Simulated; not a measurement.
**CuPd (Skaergaardite) under changes of volume**

One of the cells (13.339 Å³/atom); the others are scaled copies at fixed shape and fractional positions:

```
CELL_PARAMETERS angstrom
2.98800 0.00000 0.00000
0.00000 2.98800 0.00000
0.00000 0.00000 2.98800
ATOMIC_POSITIONS crystal
Pd 0.50000 0.50000 0.50000
Cu 0.00000 0.00000 0.00000
```

| Quantity | Value |
| --- | --- |
| Program | unnamed code |
| Functional | LDA |
| Potentials or basis | built-in PAW |
| Cutoff | 420 eV (not typed: the program's choice for these potentials) |
| k mesh | 9 × 9 × 9 |
| Occupations | fermi-dirac, width 0.05 eV |
| Spin | no spin polarisation |

```tsv
volume (Å³/atom)	energy over the lowest point (meV/atom)	pressure (GPa)
12.538	0.00	0.6
12.805	?	?
13.072	11.67	-7.2
13.339	26.49	-10.4
13.605	46.29	-13.2
13.872	70.44	-15.7
14.139	98.38	-17.8
```

Task: What does the run at 12.805 Å³/atom give?

Result: Energy over the lowest point 2.57 meV/atom; pressure -3.5 GPa.

Worked out: A Birch-Murnaghan fit of order 3 (a polynomial in V^(-2/3)) to the other rows has its minimum at 12.58 Å³/atom with B0 = V·E''(V) = 209 GPa and B' = 5.4. It gives 2.54 meV/atom at 12.805 Å³/atom, against the run's 2.57, and -dE/dV = -3.6 GPa, against -3.5.

Energies are extrapolated to zero smearing.

Caveats: the PAW data sets come from PBE, with cores solved anew for the run's functional, which leaves a small shift of forces and pressure.

Cost: 7 timed runs behind this (LDA single point; inputs of 2 atoms) took 3.7 to 6.3 s of wall time each (median 4.1 s), on 2 threads of Intel Xeon at 2.5 GHz (Skylake/Cascade Lake). Launch command: `dft run input.yaml --threads 2 --pin off --max-ram 5632MiB --backend cpu --events-out ev --progress --plain --runs-dir out`. The hosts were shared, and the program was a development build.
